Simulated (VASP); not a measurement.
A run of VASP 6.6.1:

The input INCAR:

```
SYSTEM = AlP
ALGO = Normal ; EDIFF = 1E-6
ENCUT = 520 ; GGA = CA
ISIF = 2 ; ISMEAR = 0
LASPH = .True. ; LCHARG = .False.
LREAL = .False. ; LWAVE = .False.
NBANDS = 16 ; NELM = 80
PREC = Accurate ; SIGMA = 0.05
```

File KPOINTS:

```
k-points
0
Gamma
  9 9 4
  0 0 0
```

Contents of POSCAR:

```
AlP
1.0
    3.7475783052      0.0000000000      0.0000000000
   -1.8737891526      3.2454980150      0.0000000000
    0.0000000000      0.0000000000      6.4365647972
Al P
2 2
Direct
    0.3333333333      0.6666666667      0.0000690000
    0.6666666667      0.3333333333      0.5000690000
    0.3333333333      0.6666666667      0.3749310000
    0.6666666667      0.3333333333      0.8749310000
```

Potentials or basis: VASP PAW LDA potentials, release 64 (Al, P).

Launch:

```sh
$ cat potpaw_LDA.64/Al/POTCAR potpaw_LDA.64/P/POTCAR > POTCAR
$ mpirun -np 1 vasp_std > vasp.out
```

Hardware: 1 thread of AMD EPYC 7R43 64-Core Processor (Zen 3), with other jobs on the host.

Task: Estimate the wall time of this run.

Result: Run time: 48 s on 1 thread of AMD EPYC 7R43 64-Core Processor (Zen 3), with other jobs on the host, peak memory 0.14 GiB. Counts: scf iterations 13, k points 36.
